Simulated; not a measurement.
**Density of states of MnNi$_{3}$**

```cif
data_structure
_symmetry_space_group_name_H-M 'P 1'
_symmetry_Int_Tables_number 1
_cell_length_a 3.5930
_cell_length_b 3.5930
_cell_length_c 3.5930
_cell_angle_alpha 90.000
_cell_angle_beta 90.000
_cell_angle_gamma 90.000
_cell_volume 46.38
loop_
_atom_site_label
_atom_site_type_symbol
_atom_site_fract_x
_atom_site_fract_y
_atom_site_fract_z
_atom_site_occupancy
Mn1 Mn 0.00000 0.00000 0.00000 1
Ni1 Ni 0.00000 0.50000 0.50000 1
Ni2 Ni 0.50000 0.00000 0.50000 1
Ni3 Ni 0.50000 0.50000 0.00000 1
```

The runs use the primitive cell with vectors (3.593, 0.000, 0.000), (0.000, 3.593, 0.000), (0.000, 0.000, 3.593) Å, to which the k mesh refers.

The cell comes from COD entry 1523338, which wasn't checked; take it as a given geometry.

The magnetic state is the one reached from the start moments; no search over orders was made, so it needn't be the ground state.

The calculation used an electronic-structure code, DFT, PBE, all-electron LAPW, scalar-relativistic.

The runs use a Γ-centred 11×11×11 k mesh, Fermi–Dirac smearing of 0.05 eV, basis error target 1 meV/atom, spin-polarised from start moments Mn1 4, Ni2 1.5, Ni3 1.5, Ni4 1.5 μB, ending with a cell moment of 4.91 μB.

Task: Which of the resolved shells contributes most within 0.3 eV of the Fermi level?

Result: Ni 3d, with 74 % of all states there; Mn 3d follows with 20 %.

Task: Where is the centre of the filled Ni 3d states between -14 eV and the top of the filled states?

Result: -1.86 eV from the Fermi level.

Task: Tabulate the density of states.

Result: States per eV and cell, averaged over 0.6 eV, from -5.8 to 3.6 eV, with energies (bin centres) from the Fermi level; empty bins are left out. The partial columns, the largest 3 alone, are projections on Löwdin-orthogonalised atomic shells (those that the program's projection atoms carry: the occupied ones and, for some elements, an empty d or f shell; other empty shells have no column), summed over atoms of an element and both spins. Weights on diffuse s and p shells depend on that basis and aren't pure angular character.
```json
{"E (eV)": "-5.6", "spin-up": "0.38", "spin-down": "0.33", "Ni 3d": "0.06", "Mn 3d": "0.03", "Ni 4s": "0.48"}
{"E (eV)": "-5.0", "spin-up": "0.72", "spin-down": "0.43", "Ni 3d": "0.23", "Mn 3d": "0.12", "Ni 4s": "0.62"}
{"E (eV)": "-4.4", "spin-up": "1.93", "spin-down": "0.68", "Ni 3d": "1.00", "Mn 3d": "0.57", "Ni 4s": "0.81"}
{"E (eV)": "-3.8", "spin-up": "3.17", "spin-down": "1.58", "Ni 3d": "2.87", "Mn 3d": "0.93", "Ni 4s": "0.61"}
{"E (eV)": "-3.2", "spin-up": "3.56", "spin-down": "2.51", "Ni 3d": "4.30", "Mn 3d": "1.14", "Ni 4s": "0.31"}
{"E (eV)": "-2.6", "spin-up": "4.59", "spin-down": "3.63", "Ni 3d": "6.50", "Mn 3d": "1.22", "Ni 4s": "0.17"}
{"E (eV)": "-2.0", "spin-up": "5.90", "spin-down": "3.92", "Ni 3d": "7.86", "Mn 3d": "1.37", "Ni 4s": "0.19"}
{"E (eV)": "-1.4", "spin-up": "4.83", "spin-down": "5.26", "Ni 3d": "8.33", "Mn 3d": "1.27", "Ni 4s": "0.20"}
{"E (eV)": "-0.8", "spin-up": "5.79", "spin-down": "5.42", "Ni 3d": "9.09", "Mn 3d": "1.69", "Ni 4s": "0.13"}
{"E (eV)": "-0.2", "spin-up": "3.48", "spin-down": "2.49", "Ni 3d": "4.23", "Mn 3d": "1.36", "Ni 4s": "0.15"}
{"E (eV)": "0.4", "spin-up": "0.80", "spin-down": "1.28", "Ni 3d": "1.55", "Mn 3d": "0.18", "Ni 4s": "0.19"}
{"E (eV)": "1.0", "spin-up": "0.55", "spin-down": "1.90", "Ni 3d": "0.84", "Mn 3d": "1.04", "Ni 4s": "0.28"}
{"E (eV)": "1.6", "spin-up": "0.48", "spin-down": "4.27", "Ni 3d": "1.53", "Mn 3d": "2.56", "Ni 4s": "0.35"}
{"E (eV)": "2.2", "spin-up": "0.57", "spin-down": "1.81", "Ni 3d": "0.34", "Mn 3d": "1.47", "Ni 4s": "0.23"}
{"E (eV)": "2.8", "spin-up": "0.57", "spin-down": "0.57", "Ni 3d": "0.16", "Mn 3d": "0.37", "Ni 4s": "0.21"}
{"E (eV)": "3.4", "spin-up": "0.48", "spin-down": "0.75", "Ni 3d": "0.15", "Mn 3d": "0.35", "Ni 4s": "0.19"}
```

The run behind this (4 atoms in its input) took 2.2 min of wall time on one thread of Intel Xeon Platinum 8488C (Sapphire Rapids), with a peak memory of 0.97 GiB. Command: `dft run input.yaml --threads 1 --pin off --max-ram 6144MiB --backend cpu --events-out ev --progress --plain --runs-dir out`. The host was shared, and the program was a development build.
